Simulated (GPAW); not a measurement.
The system is SnSe2.

```
Sn Se
1.0
     3.81100    0.00000    0.00000
    -1.90550    3.30042    0.00000
     0.00000    0.00000    6.13600
Sn Se
1 2
Direct
  0.00000 0.00000 0.00000
  0.66667 0.33333 0.75100
  0.33333 0.66667 0.24900
```

| Item | Value |
| --- | --- |
| Program | GPAW 26.7.0 |
| Task | relaxation of cell and atoms |
| Functional | RPBE |
| Dispersion | D3 |
| Potentials or basis | the program's PAW data sets (release 1.2.1) made for this functional |
| Cutoff | 600 eV |
| Basis | pw |
| k mesh | 6 × 6 × 3 |
| Occupations | fermi-dirac, width 0.05 eV |
| Spin | no spin polarisation |

At the start: pressure 4.9 GPa; volume 25.73 Å³/atom.

**Question.** Where does the relaxation end?

**Answer.** Over 14 steps the energy falls by 29.6 meV/atom and the volume is 27.29 Å³/atom (+6.1 %); space group P-3m1 (No. 164, to 0.05 Å).

The path:
```tsv
step	energy change (eV)	largest force (eV/Å)	pressure (GPa)	volume (Å³)
1	0.0000	0.8415	4.92	77.18
2	-0.0407	0.5835	3.56	78.05
3	-0.0864	0.0064	0.51	80.36
4	-0.0869	0.0505	0.25	80.62
5	-0.0871	0.0612	0.14	80.77
6	-0.0876	0.0617	-0.04	81.13
7	-0.0880	0.0389	-0.08	81.37
8	-0.0881	0.0133	-0.03	81.42
9	-0.0881	0.0020	0.01	81.41
10	-0.0882	0.0081	0.06	81.39
11	-0.0883	0.0196	0.12	81.41
12	-0.0885	0.0258	0.15	81.52
13	-0.0887	0.0190	0.11	81.73
14	-0.0887	0.0062	0.04	81.86
```

Final structure:
```yaml
crystal:
  lattice:
    - [3.87007, 0.00000, 0.00000]
    - [-1.93504, 3.35158, 0.00000]
    - [0.00000, 0.00000, 6.31138]
  atoms:
    - { symbol: Sn, position: [0.00000, 0.00000, 0.00000] }
    - { symbol: Se, position: [0.66667, 0.33333, 0.74756] }
    - { symbol: Se, position: [0.33333, 0.66667, 0.25244] }
```

Caveat: the real-space grid changes only in steps as the cell moves.

The RPBE+D3 cell relaxation behind this (3 atoms in its input) took 3.3 min of wall time on one thread of Arm Neoverse V2. The host was shared, so the time is rough.
